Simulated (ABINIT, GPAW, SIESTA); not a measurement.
One calculation of TiP, 3 ways

```xyz
4
Lattice="4.2339 0.0000 0.0000 -2.1170 3.6667 0.0000 0.0000 0.0000 4.8709" Properties=species:S:1:pos:R:3 pbc="T T T"
Ti    0.0050    2.4562    1.1439
Ti    2.1099    1.2188    3.6399
P     2.1202    1.2608    1.2327
P    -0.0397    2.4430    3.6649
```

The cell comes from a database or a generator and needn't be the stable form of this composition.

Atoms were shifted at random by some hundredths of an Å from the given cell, which wasn't relaxed again for these runs.

Alike in all runs: task single point; functional PBEsol; k mesh 7 × 7 × 6; occupations fermi-dirac, width 0.05 eV; no spin polarisation; no spin-orbit coupling. Pressure is positive in compression and, in plane waves, holds the error of the finite cutoff.

| program and potentials | plane-wave cutoff (eV) | notes | pressure (GPa) | largest force (eV/Å) | energy over the undisturbed cell (meV/atom) |
| --- | --- | --- | --- | --- | --- |
| SIESTA, files PseudoDojo sr-pbesol-0.4.1-standard, DZP (energy shift 0.003 Ry; two zetas on semicore shells) | - | atomic basis | -2.46 | 1.065 | 15.73 |
| ABINIT, PseudoDojo NC SR PBEsol v0.4.1 standard | 1143 | - | -3.25 | 1.063 | - |
| GPAW, PAW data sets generated for this functional | 600 | - | -3.11 | 1.075 | 15.81 |

Force on atom 1 (Ti), eV/Å:

```json
{"program and potentials": "SIESTA, files PseudoDojo sr-pbesol-0.4.1-standard, DZP (energy shift 0.003 Ry; two zetas on semicore shells)", "x": "-0.089", "y": "0.149", "z": "1.051"}
{"program and potentials": "ABINIT, PseudoDojo NC SR PBEsol v0.4.1 standard", "x": "-0.089", "y": "0.147", "z": "1.049"}
{"program and potentials": "GPAW, PAW data sets generated for this functional", "x": "-0.088", "y": "0.150", "z": "1.060"}
```

The pressure spans -3.25 (ABINIT, PseudoDojo NC SR PBEsol v0.4.1 standard) to -2.46 GPa (SIESTA, files PseudoDojo sr-pbesol-0.4.1-standard, DZP (energy shift 0.003 Ry; two zetas on semicore shells)). Rows in atomic bases carry the error of their basis and grid, which can be large.

The functional is the same throughout but for its coding, so the spread measures potentials, basis and numerics; runs on potential files found faulty are left out.

Wall-clock times with 4 atoms in the input: PBEsol single point in GPAW, 3.5 min on one thread of Arm Neoverse V2. The times give a sense of scale. The hosts were shared, so the times are rough.
